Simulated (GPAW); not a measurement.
Crystal: V.

```
CELL_PARAMETERS angstrom
-1.51435 1.51435 1.51435
1.51435 -1.51435 1.51435
1.51435 1.51435 -1.51435
ATOMIC_POSITIONS crystal
V 0.00000 0.00000 0.00000
```

| Property | Result |
| --- | --- |
| Program | GPAW 26.7.0 |
| Task | relaxation of cell and atoms |
| Functional | RPBE |
| Dispersion | D3(BJ) |
| Potentials or basis | the program's PAW data sets (release 1.2.1) made for this functional |
| Cutoff | 600 eV |
| Basis | pw |
| k mesh | 12 × 12 × 12 |
| Occupations | fermi-dirac, width 0.05 eV |
| Spin | collinear spin, ferromagnetic start |
| Starting moments | [2.0] μB |

At the start: pressure -44.5 GPa; volume 13.89 Å³/atom.

Task: Where does the relaxation end?

Result: Over 14 steps the energy falls by 512.7 meV/atom and the volume is 10.85 Å³/atom (-21.9 %); space group Im-3m (No. 229, to 0.05 Å); moment 0.00 μB per cell.

Step by step:
| step | energy change (eV) | largest force (eV/Å) | pressure (GPa) | volume (Å³) |
| --- | --- | --- | --- | --- |
| 1 | 0.0000 | 0.0000 | -44.48 | 13.89 |
| 2 | -0.3547 | 0.0000 | -28.90 | 12.37 |
| 3 | -0.4896 | 0.0000 | 15.15 | 10.31 |
| 4 | -0.4961 | 0.0000 | 12.74 | 10.38 |
| 5 | -0.5053 | 0.0000 | 8.45 | 10.52 |
| 6 | -0.5118 | 0.0000 | 3.15 | 10.71 |
| 7 | -0.5120 | 0.0000 | -2.26 | 10.92 |
| 8 | -0.5120 | 0.0000 | -2.19 | 10.92 |
| 9 | -0.5121 | 0.0000 | -2.03 | 10.91 |
| 10 | -0.5122 | 0.0000 | -1.81 | 10.90 |
| 11 | -0.5124 | 0.0000 | -1.52 | 10.89 |
| 12 | -0.5125 | 0.0000 | -1.17 | 10.88 |
| 13 | -0.5126 | 0.0000 | -0.79 | 10.86 |
| 14 | -0.5127 | 0.0000 | -0.37 | 10.85 |

Final structure:
```
V
1.0
    -1.39443    1.39443    1.39443
     1.39443   -1.39443    1.39443
     1.39443    1.39443   -1.39443
V
1
Direct
  0.00000 0.00000 0.00000
```

Caveat: each step starts from the last one's moments, so a moment once lost doesn't come back; the real-space grid changes only in steps as the cell moves; the volume moved by over 15 % at a fixed basis, so the end points are rough; the volume moved by -22 % from the deposited cell, more than functionals usually miss; pairwise dispersion overbinds metals, which lowers pressure and volume.

Timing: the RPBE+D3(BJ) cell relaxation behind this took 2.2 min of wall time on one thread of Arm Neoverse V2. The host was shared, so the time is rough.
